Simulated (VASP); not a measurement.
The system is CoH4Cl2O2.

```
Co Cl O H
1.0
     3.63945   -4.27665    0.00000
     3.63945    4.27665    0.00000
    -0.47074    0.00000    3.53742
Co Cl O H
1 2 2 4
Direct
  0.00000 0.00000 0.00000
  0.76270 0.76270 0.44180
  0.23730 0.23730 0.55820
  0.23780 0.76220 0.00000
  0.76220 0.23780 0.00000
  0.36000 0.76000 0.16000
  0.24000 0.64000 0.84000
  0.64000 0.24000 0.84000
  0.76000 0.36000 0.16000
```

* Program: VASP 6.6.1
* Task: single point
* Functional: PBE
* Potentials or basis: VASP PAW PBE potentials, release 64 (Co, Cl, O, H)
* Cutoff: 520 eV
* k mesh: 5 × 5 × 8
* Occupations: fermi-dirac, width 0.05 eV
* Spin: collinear spin, ferromagnetic start
* Starting moments: [2.0, 0.0, 0.0, 0.0, 0.0, 0.0, 0.0, 0.0, 0.0] μB

On this cell: pressure 15.9 GPa; largest force 10.089 eV/Å; net moment 3.00 μB per cell; site moments Co +2.57; Cl +0.11; O +0.04; H +0.00 μB; band gap on the k mesh 0.36 eV, direct.

The same run follows on a disturbed copy (atoms moved at random, drawn with an rms of 0.05 Å):

```
Co Cl O H
1.0
     3.63945   -4.27665    0.00000
     3.63945    4.27665    0.00000
    -0.47074    0.00000    3.53742
Co Cl O H
1 2 2 4
Direct
  0.00009 0.00191 0.00034
  0.75982 0.75988 0.44250
  0.24245 0.25120 0.56281
  0.23590 0.76353 0.00227
  0.76415 0.23906 0.01331
  0.35452 0.75907 0.15281
  0.23497 0.63735 0.83585
  0.63729 0.23615 0.84010
  0.75035 0.36514 0.15812
```

Question: What changes?

Answer: The energy moves by -6.1 meV/atom; pressure 14.1 GPa; largest force 13.459 eV/Å; net moment 3.00 μB per cell; site moments Co +2.57; Cl +0.11; O +0.05; H +0.00 μB; band gap on the k mesh 0.39 eV, indirect (least direct gap 0.45 eV).

Forces in eV/Å, atoms in the order of the input:
```
Co   0.086  0.007  0.122
Cl   0.338  0.039 -0.023
Cl  -0.374 -0.111  0.048
O   -2.733 11.210 -4.358
O   -1.580 -7.934 -2.276
H    6.086 -7.814  9.113
H   -3.322 -3.320 -4.767
H   -2.795  2.352 -4.049
H    4.293  5.573  6.190
```

Stress tensor (GPa, compression positive):
```
 7.00 -0.68 12.91
-0.68 16.04 -1.19
12.91 -1.19 19.37
```

Caveats: an odd mesh through Γ misses points on the zone boundary, where band edges often lie; a cell with one magnetic atom can't hold antiferromagnetic order, which such compounds often take; so large a pressure means that the cell lies far from this level's equilibrium, or that cutoff or potentials fall short (some runs); forces of over 1 eV/Å show positions far from the minimum, so gaps and moduli don't describe the material at rest (some runs).

Of two timed runs behind this (PBE single point; inputs of 9 atoms), the shorter took 8.2 min of wall time and the longer 18 min, on one MPI rank of AMD EPYC 9R45 (Zen 5). Launch command: `mpirun -np 1 vasp_std > vasp.out`. The hosts were shared with other jobs.
